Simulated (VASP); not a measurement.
Write the native input for VASP 6.6.1 that does the following.

| Property | Result |
| --- | --- |
| Task | single point |
| Functional | PBE |
| Potentials or basis | VASP PAW PBE potentials, release 64 (Sc_sv, As) |
| Cutoff | 520 eV |
| k mesh | 14 × 14 × 14 |
| Occupations | gaussian, width 0.1 eV |
| Spin | no spin polarisation |
| Dipole correction | no |
| Further INCAR settings | ALGO = Normal; EDIFF = 1e-07; NBANDS = 15 |

The structure of ScAs lies in POSCAR:

```
ScAs
1.0
    0.0000000000      2.7419932504      2.7419932504
    2.7419932504      0.0000000000      2.7419932504
    2.7419932504      2.7419932504      0.0000000000
Sc As
1 1
Direct
    0.0000000000      0.0000000000      0.0000000000
    0.5000000000      0.5000000000      0.5000000000
```

The input as run:

INCAR

```
SYSTEM = ScAs
PREC = Accurate
ENCUT = 520
EDIFF = 1E-7
ISMEAR = 0
SIGMA = 0.1
LREAL = .FALSE.
LASPH = .TRUE.
NELM = 60
ALGO = Normal
ISIF = 2
LWAVE = .FALSE.
LCHARG = .FALSE.
GGA = PE
NBANDS = 15
```

KPOINTS

```
Automatic mesh
0
G
  14 14 14
  0 0 0
```

Potentials or basis: VASP PAW PBE potentials, release 64 (Sc_sv, As).

Command:

```sh
$ cat potpaw_PBE.64/Sc_sv/POTCAR potpaw_PBE.64/As/POTCAR > POTCAR
$ mpirun -np 1 vasp_std > vasp.out
```

It gave:

```json
{
  "Pressure": "0.3 GPa",
  "Band gap on the k mesh": "none (metal or under the smearing width)"
}
```

Run time: 50 s on 1 thread of AMD EPYC 9R45 96-Core Processor (Zen 5), on a shared host, peak memory 0.19 GiB.
